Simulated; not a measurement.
Input and command of a calculation (plane waves; scalar-relativistic PAW potentials unless the input names others):

```yaml
crystal:
  lattice:
    - [2.9848138313, 0.0, 0.0]
    - [-1.4924069157, 2.5849246035, 0.0]
    - [0.0, 0.0, 5.5657336603]
  atoms:
    - { symbol: Nb, position: [0.3333333333, 0.6666666667, 0.25] }
    - { symbol: Nb, position: [0.6666666667, 0.3333333333, 0.75] }
    - { symbol: "N", position: [0.0, 0.0, 0.0] }
    - { symbol: "N", position: [0.0, 0.0, 0.5] }
basis:
  ecutwfc: 420
kpoints:
  mp_grid: { grid: [18, 18, 8] }
hamiltonian:
  xc: pbe
scf:
  occupations: { method: fixed }
  max_iter: 100
output:
  forces: true
  eigenvalues: true
  stress: true
```

```bash
dft run input.yaml --threads 1 --pin off --max-ram 3072MiB --backend cpu --events-out ev --progress --plain --runs-dir out
```

Abridged log:
```
Pseudopotentials: kind: paw
Pseudopotential: Nb, paw, valence charge 13, recommended cutoff 420 eV (normal)
Pseudopotential: N, paw, valence charge 5, recommended cutoff 420 eV (normal)
Functional definition: PBE
Crystal: 4 atoms, lattice volume = 42.943 Å³
Basis set: ecut = 420 eV, 835 PW (Γ), exchange–correlation on 40×40×80 points (8 copies of the dense FFT grid, shifted against one another)
Bands: 22, of which v1, the nominal top of the filled ones, is band 18 counted from 1 (17 counted from 0)
Symmetry: 24 space group operations
Space group: P63/mmc (ITA 194), of the structure as read, at distance tolerance 3.5e-5 Å
k-points: 185 of 2592
Initial density: superposition of atomic densities (neutral atoms: chi_scale 0, normalization atom), corrected by the library's trained network
Initial wavefunctions: pseudopotential atomic-orbital guess
Functional: x = pbe(κ = 0.804, μ = 0.21951497), c = pbe(β = 0.06672455)
SCF iter   1: F=—  HF=-9876.958367 eV  |F-HF|=—  |Δ(HF+E_count)|=         —  Δρ=1.31e-2  dr2=2.74e-2  ethr=1.77e-3  ⟨swp⟩=4.6  Hψ=16709  notcnv=0  defer=237
SCF iter   2: F=—  HF=-9876.957929 eV  |F-HF|=—  |Δ(HF+E_count)|=   4.38e-4  Δρ=6.45e-3  dr2=6.36e-3  ethr=7.62e-5  ⟨swp⟩=2.0  Hψ=5891  notcnv=0  defer=359
SCF iter   3: F=—  HF=-9876.960613 eV  |F-HF|=—  |Δ(HF+E_count)|=   2.68e-3  Δρ=4.26e-3  dr2=8.75e-3  ethr=1.77e-5  ⟨swp⟩=2.0  Hψ=6297  notcnv=0  defer=364
SCF iter   4: F=—  HF=-9876.958642 eV  |F-HF|=—  |Δ(HF+E_count)|=   1.97e-3  Δρ=4.59e-4  dr2=2.84e-5  ethr=1.77e-5  ⟨swp⟩=2.0  Hψ=6238  notcnv=0  defer=365
SCF iter   5: F=—  HF=-9876.958688 eV  |F-HF|=—  |Δ(HF+E_count)|=   4.61e-5  Δρ=4.26e-5  dr2=6.21e-7  ethr=7.90e-8  ⟨swp⟩=2.4  Hψ=6265  notcnv=0  defer=2
SCF iter   6: F=-9876.958688 eV  HF=-9876.958688 eV  |F-HF|=8.24e-10  |Δ(HF+E_count)|=   4.84e-8  Δρ=6.56e-6  dr2=6.46e-9  ethr=2.78e-10  ⟨swp⟩=6.2  Hψ=18209  notcnv=0
SCF 1 converged in 6 iterations: F = -9876.958688 eV  dr2 = 6.46e-9
SCF converged after 6 iterations
Free energy (F): -9876.958688 eV
Harris-Foulkes:  -9876.958688 eV  (|F-HF|=8.24e-10)
Internal energy: -9876.958688 eV  (E = F + TS)
E sigma→0 (E₀):  -9876.958688 eV
Fermi energy:    20.488269 eV
--- Forces (eV/Å), atoms counted from 1 ---
  atom   1  Nb     0.00000000     0.00000000     0.00000000
  atom   2  Nb     0.00000000     0.00000000     0.00000000
  atom   3  N      0.00000000     0.00000000     0.00000000
  atom   4  N      0.00000000     0.00000000     0.00000000
--- Stress (GPa, compression-positive) ---
       -0.996026       0.000000       0.000000
        0.000000      -0.996026       0.000000
        0.000000       0.000000       4.092506
  P = ⅓ Tr σ = 0.7002 GPa (7.002 kbar)
```

**Question.** Find the fault.

**Answer.** The fault is fixed occupations on a metal: they fill the same number of bands at every k-point, while the true filling differs from point to point (scf.occupations: {"method": "fermi_dirac", "width": 0.15} → {"method": "fixed"}, the first being the value of the sound run). Setting it back cures it. The log, from which this was withheld above, says: «WARN: a fill by count may have filled part of one level: at k-index 2 the highest filled band, 19.486855 eV, and the lowest empty band, 19.486855 eV, stand 0.000e0 eV apart, within the solve's uncertainty, 3.162e-4 eV. If they are one level, whatever splits it, however little, can move the result. A smearing (`scf.occupations.method` with a `width`) well over the split that the run's distortions make …» The run converged all the same, with an energy at zero smearing 20.59 meV/atom above the reference's, pressure 0.70 GPa, largest force 0.000 eV/Å, no gap on the mesh, so convergence alone doesn't show that an input is right. A reference run on usual settings, whose relaxation ended at this geometry, converged, and the end of its own relaxation has pressure 0.00 GPa, largest force 0.000 eV/Å, no gap on the mesh.

It took 5.9 s on 1 thread of Intel(R) Xeon(R) Platinum 8488C (Sapphire Rapids), with other jobs on the host, peak memory 0.46 GiB.